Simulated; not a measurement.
Runs of the program on TiPd. Symmetry: Pm-3m, No. 221, cubic system. Conventional cell: a = 3.180 Å, b = 3.180 Å, c = 3.180 Å, α = 90.00°, β = 90.00°, γ = 90.00°. Pd (site symmetry m-3m) has 8 Ti at 2.75 Å as nearest neighbours. Ti (site symmetry m-3m) has 8 Pd at 2.75 Å as nearest neighbours.

```tsv
task	level	cell	smearing	gap on the mesh (eV)	pressure (GPa)	relaxed volume (Å³/atom)
relaxation of cell and atoms	PBE+D4	relaxed	fermi-dirac 0.05 eV	none	0.0	(a)
single point	PBE	as given	gaussian 0.019 eV	none	-0.4	-
relaxation of cell and atoms	RPBE+D3(BJ)	relaxed	fermi-dirac 0.05 eV	-	0.0	13.06
single point	PBE	as given	gaussian 0.024 eV	none	-0.4	-
single point	PBE	as given	gaussian 0.018 eV	none	-0.4	-
single point	PBE	as given	gaussian 0.017 eV	none	-0.4	-
single point	PBE	as given	gaussian 0.025 eV	none	-0.4	-
single point	PBE	as given	gaussian 0.021 eV	none	-0.4	-
```

Alike in all rows: potentials or basis built-in PAW; no spin polarisation; k mesh 8 × 8 × 8; cutoff (eV) 420.

**Question.** Estimate the missing entries.

**Answer.** (a) 15.71.

Caveats: the plane-wave basis is chosen anew once the cell has moved, so the energies of steps on either side of that aren't comparable (some runs); pairwise dispersion overbinds metals, which lowers pressure and volume (some runs); the volume moved by over 15 % (some runs); the volume moved by -19 % from the deposited cell, more than functionals usually miss (some runs); the PAW data sets come from PBE, with cores solved anew for the run's functional, which leaves a small shift of forces and pressure (some runs).

A k mesh can miss the band edges, and the runs leave out spin-orbit coupling on Pd.

A gap of «none» marks a metal or a gap under the smearing width.

Wall times with 2 atoms in the input: PBE single point (6 runs), 0.28 to 0.38 s each; PBE+D4 cell relaxation, 1.4 s; RPBE+D3(BJ) cell relaxation, 1.7 s. They ran on 2 threads of AMD EPYC 9R45 (Zen 5). Launch command: `dft run input.yaml --threads 2 --pin off --max-ram 5632MiB --backend cpu --events-out ev --progress --plain --runs-dir out`. The times give a sense of scale, and aren't a controlled comparison. The hosts were shared with other jobs. The program was a development build.
